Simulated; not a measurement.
**How stiff is this cell of InP3?**

Cell: a COD entry whose atoms were relaxed with PBE, the cell held.

```
In P
1.0
     3.72450    2.15034    3.29500
    -3.72450    2.15034    3.29500
     0.00000   -4.30068    3.29500
In P
2 6
Cartesian
  0.0000 0.0000 2.7095
  0.0000 0.0000 7.1755
  2.0615 -1.1902 6.0382
  0.0000 2.3805 6.0382
  -2.0615 -1.1902 6.0382
  -2.0615 1.1902 3.8468
  2.0615 1.1902 3.8468
  0.0000 -2.3805 3.8468
```

Atom numbers follow the list; atoms alike are taken as one site, whose name carries the number of the first.

All values are calculated (DFT, PBE, plane waves and PAW, scalar-relativistic, 420 eV cutoff, Γ-centred 9×9×9 k-points, Fermi–Dirac smearing 0.05 eV), not measured.

The cell is stretched along z (the third Cartesian axis of the run's cell), x and y held, and the ions relax again each time. Tension counts as positive.

| strain along z (%) | stress along z (GPa) | stress along x (GPa) |
| --- | --- | --- |
| -3 | -4.9 | -3.9 |
| -2 | -4.0 | -3.4 |
| -1 | -3.2 | -3.0 |
| 0 | -2.5 | -2.7 |
| +1 | -1.8 | -2.4 |
| +2 | ? | ? |
| +3 | -0.5 | -1.7 |

Task: Estimate the row at +2 % from the others.

Result: stress along z (GPa): -1.1; stress along x (GPa): -2.0. Worked: parabolas through the other 6 rows give -1.1 and -2.0 GPa at +2 %. Their slopes at zero strain are 73 GPa (the stiffness along z) and 36 GPa (the coupling of z to x). They hold at this cell, where the calculated pressure is 2.6 GPa, and with no gap in the run.

All values belong to this cell and structure model.

Cost: 7 timed runs behind this (inputs of 8 atoms) took 50 to 78 s of wall time each (median 63 s), on one thread of Intel Xeon Platinum 8488C (Sapphire Rapids). Launch command: `dft run input.yaml --threads 1 --pin off --max-ram 3072MiB --backend cpu --events-out ev --progress --plain --runs-dir out`. The hosts were shared, and the program was a development build.
